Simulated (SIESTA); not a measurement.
The system is CuWO4.

```xyz
12
Lattice="4.6964 0.0000 0.0000 0.2075 4.8692 0.0000 0.7315 0.1348 5.7810" Properties=species:S:1:pos:R:3 pbc="T T T"
W     5.2777    1.4113    4.7722
W     0.3577    3.5926    1.0088
Cu    2.6622    1.1956    1.9534
Cu    2.9732    3.8083    3.8276
O     1.0932    0.2623    0.5573
O     4.5422    4.7417    5.2237
O     1.7404    0.5483    3.5501
O     3.8950    4.4557    2.2309
O     3.8228    2.1220    0.7116
O     1.8127    2.8819    5.0694
O     4.0892    2.1178    3.7253
O     1.5463    2.8862    2.0557
```

| Item | Value |
| --- | --- |
| Program | SIESTA 5.4.2 |
| Task | single point |
| Functional | PBEsol |
| Potentials or basis | PseudoDojo 0.4 standard (PBEsol files) |
| Basis | DZP (energy shift 0.003 Ry; two zetas on semicore shells) |
| Grid cutoff | 800 Ry |
| Energy shift | 0.003 Ry |
| k mesh | 6 × 6 × 5 |
| Occupations | fermi-dirac, width 0.05 eV |
| Spin | no spin polarisation |

On this cell: pressure 6.6 GPa; largest force 3.165 eV/Å; band gap on the k mesh none (metal or under the smearing width).

The same run follows on a disturbed copy (atoms moved at random, drawn with an rms of 0.05 Å):

```xyz
12
Lattice="4.6964 0.0000 0.0000 0.2075 4.8692 0.0000 0.7315 0.1348 5.7810" Properties=species:S:1:pos:R:3 pbc="T T T"
W     5.2637    1.3671    4.7731
W     0.3303    3.6002    1.0407
Cu    2.6796    1.1504    1.9453
Cu    2.9616    3.8677    3.8044
O     1.0625    0.2248    0.5256
O     4.5593    4.7457    5.2251
O     1.7595    0.5532    3.5034
O     3.8663    4.4474    2.2430
O     3.7795    2.1393    0.6788
O     1.7883    2.8734    5.1281
O     4.0695    2.1264    3.6751
O     1.6100    2.8697    2.0566
```

Problem. What changes?

Solution. The energy (extrapolated to zero smearing) moves by +3.0 meV/atom; pressure 5.3 GPa; largest force 2.215 eV/Å; band gap on the k mesh none (metal or under the smearing width).

Forces in eV/Å, atoms in the order of the input:
```
W    0.820  0.179 -1.260
W    0.783  0.458  0.172
Cu  -0.676  1.711 -0.537
Cu   0.201 -1.929  1.069
O    0.583  0.951 -0.090
O   -1.197 -1.420  0.392
O   -1.092  0.560  0.884
O    0.629 -0.147 -0.329
O   -0.161 -0.838 -0.264
O    0.417  0.411 -0.347
O   -0.422  0.742 -0.167
O    0.114 -0.680  0.476
```

Stress tensor (GPa, compression positive):
```
 3.63  2.43 -0.59
 2.43  7.78 -1.21
-0.59 -1.21  4.36
```

Caveats: short orbitals over semicore shells can move pressures by several GPa; the basis of atomic orbitals isn't converged, which shifts pressures, moduli and gaps; the run has no spin polarisation; semilocal functionals often make such compounds metallic where correlation or magnetic order opens a gap, which also shifts bond lengths; forces of over 1 eV/Å show positions far from the minimum, so gaps and moduli don't describe the material at rest (some runs).

Of two timed runs behind this (PBEsol single point; inputs of 12 atoms), the shorter took 3.3 min of wall time and the longer 3.6 min, on one thread of Arm Neoverse V2. Launch command: `siesta < CuWO4.fdf > CuWO4.out 2>&1`. The hosts were shared, so the times are rough.
